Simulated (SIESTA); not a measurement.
# Cu in SIESTA: the effect of basis

Cu:

```
CELL_PARAMETERS angstrom
2.53410 0.00000 0.00000
-1.26705 2.19459 0.00000
0.00000 0.00000 4.11257
ATOMIC_POSITIONS crystal
Cu 0.66667 0.33333 0.75000
Cu 0.33333 0.66667 0.25000
```

This isn't the form of Cu at room conditions, which is fcc.

Alike in all runs:

| Property | Result |
| --- | --- |
| Program | SIESTA 5.4.2 |
| Task | band structure |
| Functional | PBEsol |
| Potentials or basis | PseudoDojo 0.4 standard (PBEsol files) |
| Grid cutoff | 800 Ry |
| Energy shift | 0.003 Ry |
| k mesh | 12 × 12 × 7 |
| Occupations | fermi-dirac, width 0.05 eV |
| Spin | no spin polarisation |

```tsv
basis	pressure (GPa)
SZ	39.6
SZP	?
DZ	-4.7
DZP	-1.7
TZP	-2.4
TZDP	-2.0
```

Question: What does the run with basis SZP give?

Answer: Pressure -3.8 GPa.

Caveats: short orbitals over semicore shells can move pressures by several GPa; the basis of atomic orbitals isn't converged, which shifts pressures, moduli and gaps; the basis has no polarisation orbitals (some runs); the pressure on the cell as given is tens of GPa (some runs).

Timing: 6 timed runs behind this (PBEsol band structure; inputs of 2 atoms) took 7.9 to 72 s of wall time each (median 30 s), on one thread of Arm Neoverse V2. Launch command of the longest: `siesta Cu.fdf > Cu.out 2>&1`. The hosts were shared with other jobs.
